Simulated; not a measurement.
## TiClO: computed properties

All numbers below come from DFT PBEsol, scalar-relativistic, plane waves, PAW.

Plane waves to 420 eV, a k mesh through Γ of 12×10×6 on the computed 6-atom cell and Gaussian smearing (0.10 eV); no spin polarisation.

The structure is relaxed at this level of theory with its symmetry kept. Whether it is the stable form of this composition wasn't checked.

Symmetry: Pmmn, No. 59, orthorhombic system. Conventional cell: a = 3.215 Å, b = 3.975 Å, c = 7.956 Å, α = 90.00°, β = 90.00°, γ = 90.00°. Around Ti (site symmetry mm2) lie 4 O at 1.99 to 2.06 Å. Around Cl (site symmetry mm2) lie 2 Ti at 2.40 Å. O (site symmetry mm2) has 4 Ti at 1.99 to 2.06 Å as nearest neighbours.

| Item | Value |
| --- | --- |
| Volume per atom | 16.95 Å³ |
| Formation energy from the elements' standard states (uncorrected) | -2.428 eV/atom |
| Kohn–Sham band gap | none (metal) |
| Density of states at the Fermi level | 3.82 states/eV per cell |
| Löwdin character within 0.5 eV of the Fermi level | Ti 3d 84 %, O 2p 9 % |
| Bader charges (e) | Ti (2 in the cell) 1.85, Cl (2 in the cell) -0.58, O (2 in the cell) -1.27 |

Each cell of TiClO holds layers, and where no dispersion correction was added their binding is poorly described. Spin polarisation was left out, and a magnetic state may lie lower.

A ferromagnetic start lost its moments in a first run, so spin was left out; other magnetic orders weren't tried.

Cost: 6 runs of about 16 core-minutes in all, on Intel Xeon Platinum 8488C (Sapphire Rapids) (shared hosts).